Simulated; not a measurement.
**Ag3Au: what symmetry allows forces and stress to be**

```
CELL_PARAMETERS angstrom
4.05317 0.00000 0.00000
0.00000 4.29983 0.00000
0.00000 0.00000 4.29983
ATOMIC_POSITIONS crystal
Ag 0.48968 0.00000 0.50000
Ag 0.00000 0.50000 0.50000
Ag 0.51032 0.50000 0.00000
Au 0.00000 0.00000 0.00000
```

Method: DFT PBEsol, scalar-relativistic, plane waves, PAW.

Settings: cutoff 420 eV, Γ-centred mesh 10×8×8 on the computed 4-atom cell, Gaussian smearing of 0.10 eV; no spin polarisation.

This distorted cell has space group P-4m2, with 8 operations.

**Question.** Without a calculation: in which directions can each atom feel a force?

**Answer.** A force must be left unchanged by every operation that keeps its atom in place, so it lies in the space that those operations leave fixed. Atoms that the group maps onto each other feel forces of one size.
| atom | site symmetry | operations at the site | equivalent to atom | allowed force (Cartesian) |
| --- | --- | --- | --- | --- |
| Ag1 | 2mm. | 4 | 1 | along (1.00, 0.00, 0.00) |
| Ag2 | -4m2 | 8 | 2 | none |
| Ag3 | 2mm. | 4 | 1 | along (1.00, 0.00, 0.00) |
| Au4 | -4m2 | 8 | 4 | none |

That leaves 1 independent force component of 12. A relaxation in this cell that keeps the symmetry moves the atoms in these directions alone.

**Question.** And the stress tensor?

**Answer.** It must be invariant under the point group, which leaves 2 independent components: yz, xz, xy vanish; yy = zz.

**Question.** Do the computed values obey this?

**Answer.** Yes. Forces (eV/Å):
```
Ag1  0.132  0.000  0.000
Ag2  0.000  0.000  0.000
Ag3 -0.132  0.000  0.000
Au4  0.000  0.000  0.000
```

Stress (GPa, compression positive, xx yy zz yz xz xy): -9.80 -11.09 -11.09 0.00 0.00 0.00. The program imposes the same operations on density, forces and stress, so this confirms the analysis and is no independent test of the calculation.

Spin–orbit coupling is left out, which can shift energies with elements as heavy as these.

The PBEsol single point behind this (4 atoms in its input) took 54 s of wall time on one thread (processor not recorded). Command: `dft run input.yaml --threads 1 --pin off --max-ram 1331MiB --backend cpu --events-out ev --progress --plain --runs-dir out`. The program was a development build.
